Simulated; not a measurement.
Crystal: CaAs2Pd2.

```
CELL_PARAMETERS angstrom
-2.15490 2.15490 5.11336
2.15490 -2.15490 5.11336
2.15490 2.15490 -5.11336
ATOMIC_POSITIONS crystal
Pd 0.25000 0.75000 0.50000
Pd 0.75000 0.25000 0.50000
As 0.62025 0.62025 0.00000
As 0.37975 0.37975 0.00000
Ca 0.00000 0.00000 0.00000
```

The cell is a database's computed one.

| Property | Result |
| --- | --- |
| Program | unnamed code |
| Task | single point |
| Functional | PBEsol |
| Potentials or basis | built-in PAW |
| Cutoff | 420 eV (not typed: the program's choice for these potentials) |
| k mesh | 9 × 9 × 9 |
| Occupations | fermi-dirac, width 0.05 eV |
| Spin | no spin polarisation |

On this cell: pressure -2.7 GPa; largest force 0.242 eV/Å; band gap on the k mesh none (metal or under the smearing width).

The same run follows on a disturbed copy (atoms moved at random, drawn with an rms of 0.05 Å):

```xyz
5
Lattice="-2.1549 2.1549 5.1134 2.1549 -2.1549 5.1134 2.1549 2.1549 -5.1134" Properties=species:S:1:pos:R:3 pbc="T T T"
Pd    2.1504    0.0040    2.5922
Pd   -0.0228    2.1372    2.5894
As   -0.0397   -0.0282    6.3442
As    0.0005   -0.0722    3.9040
Ca    0.0036   -0.0020   -0.0379
```

Task: What does the disturbed cell give?

Result: The energy (extrapolated to zero smearing) moves by +5.3 meV/atom; pressure -2.7 GPa; largest force 0.474 eV/Å; band gap on the k mesh none (metal or under the smearing width).

Forces in eV/Å, atoms in the order of the input:
```
Pd   0.032 -0.109 -0.130
Pd  -0.071 -0.256 -0.158
As   0.124  0.131  0.438
As  -0.033  0.334 -0.320
Ca  -0.052 -0.101  0.170
```

Stress tensor (GPa, compression positive):
```
-2.95  0.03 -0.25
 0.03 -2.82  0.28
-0.25  0.28 -2.24
```

Caveats: the PAW data sets come from PBE, with cores solved anew for the run's functional, which leaves a small shift of forces and pressure.

Cost: of two timed runs behind this (PBEsol single point; inputs of 5 atoms), the shorter took 8.4 s of wall time and the longer 73 s, on 2 threads of Arm Neoverse V2. Launch command: `dft run input.yaml --threads 2 --pin off --max-ram 5632MiB --backend cpu --events-out ev --progress --plain --runs-dir out`. The hosts were shared, so the times are rough. The program was a development build.
